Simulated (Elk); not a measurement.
**Deep levels in ErMg**

```
Er Mg
1.0
     3.75800    0.00000    0.00000
     0.00000    3.75800    0.00000
     0.00000    0.00000    3.75800
Er Mg
1 1
Direct
  0.00000 0.00000 0.00000
  0.50000 0.50000 0.50000
```

Atom numbers follow the list: Er1, Mg2.

The cell comes from COD entry 1524930, which wasn't checked; take it as a given geometry.

Semilocal functionals without a Hubbard term describe localised f shells poorly; where the shell is localised, the real material differs.

Runs of this kind can end on a higher state of the open shell or of the magnetic order, so this needn't be the ground state of the method.

All numbers below come from DFT, PBE, all-electron APW+lo, Dirac cores, scalar-relativistic bands in Elk 11.2.3 with local patches.

Settings: a Γ-centred 9×9×9 k mesh, Fermi–Dirac smearing of 0.0816 eV, R·Kmax = 8 on the mean sphere radius, lmax = 10, spin-polarised from start moments Er1 up, ending with a cell moment of 2.43 μB; Elk's stock basis has no local orbital for empty d or f shells, so empty levels can lie too high; no run of a second program bears this one out, and levels, gaps and moments can depend on Elk's basis and start.

Levels are Kohn–Sham eigenvalues in eV below the Fermi level. Cores are solved by the Dirac equation on point nuclei, without Breit or QED terms; the bands are scalar-relativistic. These are initial-state values: measured binding energies are usually larger (except deep s levels of the heaviest atoms), while splittings and shifts carry over better.

Mg2 (sphere radius 2.20 bohr, 10.53 e inside): 1s 1254.92

**Question.** List the core levels of Er1.

**Answer.** 1s 57308.0, 2s 9621.0, 2p1/2 9162.8, 2p3/2 8245.9, 3s 2155.1, 3p1/2 1954.21, 3p3/2 1761.63, 3d3/2 1418.52, 3d5/2 1376.44, 4s 424.18, 4p1/2 343.92, 4p3/2 300.52, 4d3/2 168.51, 4d5/2 160.61.

Timing: the Elk run behind this (2 atoms in its input) took 4.6 min of wall time on one thread of Arm Neoverse V2. Command: `OMP_NUM_THREADS=1 elk`. The host was shared, so the time is rough.
